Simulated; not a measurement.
# Band structure of ScBRh3

```
CELL_PARAMETERS angstrom
4.07800 0.00000 0.00000
0.00000 4.07800 0.00000
0.00000 0.00000 4.07800
ATOMIC_POSITIONS crystal
Sc 0.00000 0.00000 0.00000
B 0.50000 0.50000 0.50000
Rh 0.00000 0.50000 0.50000
Rh 0.50000 0.00000 0.50000
Rh 0.50000 0.50000 0.00000
```

Atom numbers follow the list: Sc1, B2, Rh3, Rh4, Rh5.

The geometry is COD entry 1511312, unchecked; take it as a test cell.

Spin polarisation is left out, and whether a magnetic state lies lower isn't shown here.

Theory: DFT, PBE, all-electron LAPW, scalar-relativistic.

Numerical set-up: a Γ-centred 8×8×8 k mesh, Fermi–Dirac smearing of 0.05 eV, basis error target 0.5 meV/atom, no spin polarisation.

Points in fractions of the reciprocal vectors of this cell: Γ (0, 0, 0), X (0, 0.5, 0), M (0.5, 0.5, 0), R (0.5, 0.5, 0.5). The path joins them by straight lines in the order Γ–X–M–Γ–R–X–R–M; legs that retrace an earlier one aren't tabulated. Energies are in eV from the Fermi level.

Task: Is there a gap?

Result: none: with an odd electron count and no spin polarisation the bands can't all be full, a metal in this set-up (spin order or a larger cell could open a gap).

Task: List the levels between -14 and 8 eV at the symmetry points.

Result: 
Γ: -10.56, -5.71, -4.64 (×3), -4.32 (×2), -1.85 (×3), -1.36 (×2), -0.79 (×3), 0.33, 0.34 (×3), 2.93 (×2), 3.90 (×3), 6.94 (×3)
X: -9.38, -5.46, -4.19, -4.13, -3.97, -3.87 (×2), -3.22 (×2), -3.08, -2.51, -1.67, -1.42, -1.29 (×2), -0.77, 0.34, 1.65 (×2), 2.51, 2.71, 3.14 (×2), 3.83, 7.73, 7.82
M: -8.00, -6.17 (×2), -4.76, -3.07, -2.87 (×2), -2.85 (×2), -2.84, -2.42 (×2), -2.13, -1.48, -1.24, -0.85, -0.55, 1.61 (×2), 2.22 (×2), 2.73, 3.50, 4.43, 4.61
R: -6.87 (×3), -5.90, -4.37, -2.99 (×3), -2.60 (×3), -1.28 (×2), 0.16 (×3), 0.83 (×3), 2.09 (×3), 3.54 (×2), 6.00 (×3)

Timing: the run behind this (5 atoms in its input) took 46 s of wall time on 2 threads (processor not recorded). The program was a development build.
